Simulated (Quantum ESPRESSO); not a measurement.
CaMn2P2 under changes of volume

One of the cells (16.913 Å³/atom); the others are scaled copies at fixed shape and fractional positions:

```xyz
5
Lattice="3.7946 0.0000 0.0000 -1.8973 3.2862 0.0000 0.0000 0.0000 6.7817" Properties=species:S:1:pos:R:3 pbc="T T T"
Mn    1.8973    1.0954    2.5998
Mn    0.0000    2.1908    4.1820
Ca    0.0000    0.0000    0.0000
P     0.0000    2.1908    1.9124
P     1.8973    1.0954    4.8693
```

The cell is a database's computed one.

| Item | Value |
| --- | --- |
| Program | Quantum ESPRESSO 7.5 |
| Functional | PBEsol |
| Potentials or basis | GBRV 1.5 PBEsol |
| Cutoff | 612 eV |
| Density cutoff | 4898 eV |
| k mesh | 8 × 8 × 4 |
| Occupations | fermi-dirac, width 0.05 eV |
| Spin | collinear spin, ferromagnetic start |
| Starting moments | [4.0, 4.0, 0.0, 0.0, 0.0] μB |

| volume (Å³/atom) | energy over the lowest point (meV/atom) | pressure (GPa) | moment (μB per cell) | largest force (eV/Å) |
| --- | --- | --- | --- | --- |
| 15.898 | 0.55 | 1.4 | 3.41 | 0.047 |
| 16.237 | 0.00 | -1.1 | 3.52 | 0.092 |
| 16.575 | 4.56 | -3.3 | 3.64 | 0.206 |
| 16.913 | 13.36 | -5.1 | 3.80 | 0.292 |
| 17.251 | 25.46 | -6.5 | 3.99 | 0.356 |
| 17.590 | 40.33 | -7.8 | 4.18 | 0.417 |
| 17.928 | ? | ? | ? | ? |

What does the run at 17.928 Å³/atom give?

Energy over the lowest point 57.80 meV/atom; pressure -9.0 GPa; moment 4.36 μB per cell; largest force 0.480 eV/Å.

Worked out: A Birch-Murnaghan fit of order 3 (a polynomial in V^(-2/3)) to the other rows has its minimum at 16.10 Å³/atom with B0 = V·E''(V) = 125 GPa (rough, since the energies scatter) at fixed shape and positions, which overstates the stiffness. It gives 57.22 meV/atom at 17.928 Å³/atom, against the run's 57.80, and -dE/dV = -8.4 GPa, against -9.0. A parabola through the other rows of the moment, of slope 0.709 μB per Å³/atom there, extrapolates to 4.41 μB, against the run's 4.36.

Energies are extrapolated to zero smearing.

Caveats: only a ferromagnetic start was run, and an antiferromagnetic order may lie lower in energy.

Timing: 7 timed runs behind this (PBEsol single point; inputs of 5 atoms) took 3.3 to 4 min of wall time each (median 3.5 min), on 2 MPI ranks of Arm Neoverse N1. Launch command: `OMP_NUM_THREADS=1 mpirun -n 2 pw.x -nk 2 -in pw.in > pw.out`. The hosts were shared, so the times are rough.
